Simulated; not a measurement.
Crystal: NbMoW.

```xyz
3
Lattice="0.0000 2.2732 6.8082 1.6043 0.0000 6.8082 1.6043 2.2732 0.0000" Properties=species:S:1:pos:R:3 pbc="T T T"
W     1.6043    2.2732    9.0286
Mo    1.6043    2.2732    0.0443
Nb    1.6043    2.2732    4.5435
```

The cell comes from a database or a generator and needn't be the stable form of this composition.

Base run:

| Item | Value |
| --- | --- |
| Program | unnamed code |
| Functional | PBEsol |
| Potentials or basis | all-electron LAPW, scalar-relativistic |
| Cutoff | 275 eV |
| Density cutoff | 1100 eV |
| Basis error allowed | 0.001 eV/atom |
| k mesh | 10 × 10 × 10 |
| Occupations | fermi-dirac, width 0.05 eV |
| Spin | no spin polarisation |

Its results: pressure -7.1 GPa; largest force 0.174 eV/Å.

**Question.** The run is repeated on the same cell with these changes: functional from PBEsol to LDA; basis error allowed from 0.001 eV/atom to 0.002 eV/atom. What comes out?

**Answer.** Pressure -11.7 GPa; largest force 0.139 eV/Å.

Not every run made on this cell is shown here.

Wall-clock times with 3 atoms in the input: PBEsol single point, 81 s on 2 threads of Intel Xeon 6975P-C (Granite Rapids); LDA band structure, 2.1 min on 2 threads of Arm Neoverse V2. The times give a sense of scale, and aren't a controlled comparison. The hosts were shared with other jobs. The program was a development build.
